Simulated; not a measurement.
Relaxed bulk SrSi:

Space group Cmcm (No. 63). a = 4.747 Å, b = 11.253 Å, c = 4.002 Å, α = 90.00°, β = 90.00°, γ = 90.00°
```json
{"atom": "Sr", "site": "4c", "symmetry": "m2m", "x": "0.0000", "y": "0.3603", "z": "0.2500"}
{"atom": "Si", "site": "4c", "symmetry": "m2m", "x": "0.0000", "y": "0.0640", "z": "0.2500"}
```

Miller indices refer to the conventional cell of Cmcm (No. 63), a = 4.747 Å, b = 11.253 Å, c = 4.002 Å, α = 90.00°, β = 90.00°, γ = 90.00°.

Consider the (010) slab of 8 planes, 8.8 Å thick with 15 Å of vacuum as cut; outer planes Sr (top) and Sr (bottom), all atoms relaxed.

Theory: DFT PBEsol, scalar-relativistic, plane waves, PAW. Settings: cutoff 420 eV, Γ-centred mesh 9×7×1 on the computed 8-atom cell, Gaussian smearing of 0.10 eV; no spin polarisation. The cell repeats along c with a dipole correction in the vacuum.

Q: Predict the surface energy (mean of both faces).

A: 0.45 J/m².

Q: Predict the work function.

A: 1.80 eV.

Q: The top two planes lie 0.852 Å apart in the bulk. How does relaxation change this?

A: The spacing becomes 0.806 Å (-5.4 %).

Time and hardware: 4 of the runs behind this (inputs of 4 to 8 atoms) took 9.7 s to 1.9 min of wall time each, on one thread of Arm Neoverse V1 (where recorded). Some hosts were shared, so the times are rough. The program was a development build.
